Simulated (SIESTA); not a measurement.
## CdCl2 in SIESTA: the effect of functional

CdCl2:

```xyz
3
Lattice="1.9250 1.1114 5.8200 -1.9250 1.1114 5.8200 0.0000 -2.2228 5.8200" Properties=species:S:1:pos:R:3 pbc="T T T"
Cd    0.0000    0.0000    0.0000
Cl    0.0000    0.0000   13.0950
Cl    0.0000    0.0000    4.3650
```

Alike in all runs:

* Program: SIESTA 5.4.2
* Task: band structure
* Basis: DZP (energy shift 0.003 Ry; two zetas on semicore shells)
* Grid cutoff: 800 Ry
* Energy shift: 0.003 Ry
* k mesh: 8 × 8 × 8
* Occupations: fermi-dirac, width 0.05 eV
* Spin: no spin polarisation

```tsv
functional	potentials or basis	gap on the mesh (eV)	pressure (GPa)	largest force (eV/Å)
AM05	PseudoDojo 0.4 standard (PBEsol files)	3.58	-0.4	0.20
BLYP	PseudoDojo 0.4 standard (PBE files)	?	?	?
vdW-DF-cx	PseudoDojo 0.4 standard (PBE files)	3.56	-0.6	0.04
```

Question: What does the run with functional BLYP give?

Answer: gap on the mesh 3.59 eV; pressure 4.3 GPa; largest force 0.26 eV/Å.

Caveats: the potentials were made for another functional, which shifts forces and pressure; the cell's inner coordinates are idealised or old, which leaves forces on the atoms; the basis of atomic orbitals isn't converged, which shifts pressures, moduli and gaps.

Wall-clock times with 3 atoms in the input: BLYP band structure, 2.7 min; AM05 band structure, 2.8 min; vdW-DF-cx band structure, 6.2 min. They ran on one thread of Intel Xeon at 2.5 GHz (Skylake/Cascade Lake). Launch command of the longest: `siesta CdCl2.fdf > CdCl2.out 2>&1`. The times give a sense of scale, and aren't a controlled comparison. The hosts were shared with other jobs.
